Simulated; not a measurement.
Runs of the program on YTe. The structure is cubic, space group Fm-3m (No. 225). The conventional cell has a = 6.080 Å, b = 6.080 Å, c = 6.080 Å, α = 90.00°, β = 90.00°, γ = 90.00°. Te (site symmetry m-3m) is surrounded by 6 Y at 3.04 Å. Y (site symmetry m-3m) is surrounded by 6 Te at 3.04 Å.

| level | U | hubbard projectors | double counting | gap on the mesh (eV) | pressure (GPa) | relaxed volume (Å³/atom) |
| --- | --- | --- | --- | --- | --- | --- |
| r2SCAN | - | - | - | none | 0.0 | 29.31 |
| r2SCAN+U | Y d U = 3 eV | ortho-atomic (the default) | fll (the default) | none | 0.0 | (b) |
| r2SCAN+U | Y d U = 6 eV | ortho-atomic (the default) | fll (the default) | none | 0.0 | 33.03 |
| r2SCAN+U | Y d U = 4 eV | ortho-atomic (the default) | fll (the default) | none | 0.0 | (c) |
| r2SCAN+U | Y d U = 5 eV | ortho-atomic (the default) | fll (the default) | none | 0.0 | 32.08 |
| r2SCAN+U | Y d U = 1 eV | ortho-atomic (the default) | fll (the default) | none | 0.0 | (a) |
| r2SCAN+U | Y d U = 8 eV | ortho-atomic (the default) | fll (the default) | none | 0.0 | 43.94 |
| r2SCAN+U | Y d U = 2 eV | ortho-atomic (the default) | fll (the default) | none | 0.0 | 30.27 |

Alike in all rows: task relaxation of cell and atoms; potentials or basis built-in PAW; no spin polarisation; cell relaxed; k mesh 8 × 8 × 8; cutoff (eV) 500; smearing fermi-dirac 0.05 eV.

Estimate the missing entries.

(a) 29.75; (b) 30.79; (c) 31.36.

Caveats: the plane-wave basis is chosen anew once the cell has moved, so the energies of steps on either side of that aren't comparable; the PAW data sets come from PBE, with cores solved anew for the run's functional, which leaves a small shift of forces and pressure; U without spin polarisation on a metal has little footing (some runs); the U is typed as a test and isn't derived for this compound (some runs); the volume moved by over 15 % (some runs); the electronic state changed during the relaxation (some runs).

A k mesh can miss the band edges, and the runs leave out spin-orbit coupling on Te, Y.

A gap of «none» marks a metal or a gap under the smearing width.

Wall-clock times with 2 atoms in the input: r2SCAN cell relaxation, 18 s; r2SCAN+U cell relaxation (7 runs), 18 to 29 s each. They ran on 2 threads of Arm Neoverse V1. Launch command: `dft run input.yaml --threads 2 --pin off --max-ram 5632MiB --backend cpu --events-out ev --progress --plain --runs-dir out`. Each time covers all that its run computed. The hosts were shared, so the times are rough. The program was a development build.
